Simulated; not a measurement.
A first try at the levels without and with spin-orbit coupling of AlGaP₂, space group P-4m2, using the DFT code, driven from Python.

`soc.py`
```python
'''Levels of AlGaP2 without and with spin-orbit coupling.'''

import logging
import sys

import dft

logging.basicConfig(stream=sys.stdout, format='%(name)s: %(message)s')
log = logging.getLogger('run')
log.setLevel(logging.INFO)


def main() -> None:
    lattice = dft.Lattice.of(
        (3.86549, 0.0, 0.0),
        (0.0, 3.86549, 0.0),
        (0.0, 0.0, 5.45561),
    )
    sites = [
        ('Al', (0.5, 0.5, 0.5)),
        ('Ga', (0.0, 0.0, 0.0)),
        ('P', (0.0, 0.5, 0.25039)),
        ('P', (0.5, 0.0, 0.74961)),
    ]
    xtal = dft.Crystal(lattice=lattice)
    for symbol, position in sites:
        xtal = xtal.atom(symbol, position)

    calc = xtal.calculation()
    calc = calc.functional('lda')
    calc = calc.basis(470)
    calc = calc.kpoints(6, 6, 4)
    calc = calc.scf(tolerance=1e-09)
    calc = calc.band_table()
    for label, variant in (('scalar-relativistic', calc), ('spin-orbit', calc.spin(soc=True))):
        rep = variant.run().report
        zero = rep['band_edges_ev'][0] if rep.get('band_edges_ev') else rep['fermi_energy_ev']
        near = [round(e - zero, 3) for e in rep['eigenvalues_ev'][0] if abs(e - zero) < 3]
        print(label)
        print('  band edges (eV):', [round(e, 3) for e in rep.get('band_edges_ev') or []] or 'none reported')
        print('  levels at k =', rep['kpoints_frac'][0], 'within 3 eV of the zero:', near)


if __name__ == '__main__':
    main()
```

```console
$ python soc.py
Traceback (most recent call last):
  File "soc.py", line 45, in <module>
    main()
    ~~~~^^
  File "soc.py", line 36, in main
    rep = variant.run().report
          ~~~~~~~~~~~^^
  ...
dft.RefusalError: YAML parse error: `scf.occupations.method` is required: fixed only where the cell keeps a band gap throughout the run, explicit beside scf.occupations.values (under evaluate: without them), else a smearing such as fermi_dirac (scf.occupations.width is optional; its entry in the input reference gives the default)
$ echo $?
1
```
(Library frames cut from the traceback.)

Find the fault and give the corrected script.

The fault: the occupations aren't stated. Mended:

```diff
--- before
+++ after
@@ -32,2 +32,3 @@
     calc = calc.kpoints(6, 6, 4)
+    calc = calc.occupations('fermi_dirac', width=0.01)
     calc = calc.scf(tolerance=1e-09)
```

The mended script runs so:

```console
$ python soc.py
scalar-relativistic
  band edges (eV): [5.798, 7.28]
  levels at k = [0.0, 0.0, 0.0] within 3 eV of the zero: [-2.404, -2.404, -0.05, -0.0, 0.0, 1.548, 1.692, 2.647]
spin-orbit
  band edges (eV): [5.823, 7.275]
  levels at k = [0.0, 0.0, 0.0] within 3 eV of the zero: [-2.431, -2.431, -2.428, -2.428, -0.101, -0.101, -0.024, -0.024, -0.0, 0.0, 1.523, 1.523, 1.668, 1.668, 2.622, 2.622]
```

Reading the output:
- The computed bands are complete only to about 1.8 eV above the Fermi level.
- This cell is a computed structure, which may not be the phase found in nature.
- Levels are Kohn-Sham eigenvalues on this mesh.
- With spin-orbit coupling each level holds one electron and, with inversion or at time-reversal points, comes in pairs; a window in energy can cut a split set.
- Hardware and time: 39 s on 1 thread of Arm Neoverse V1 (shared host), peak memory 0.64 GiB.
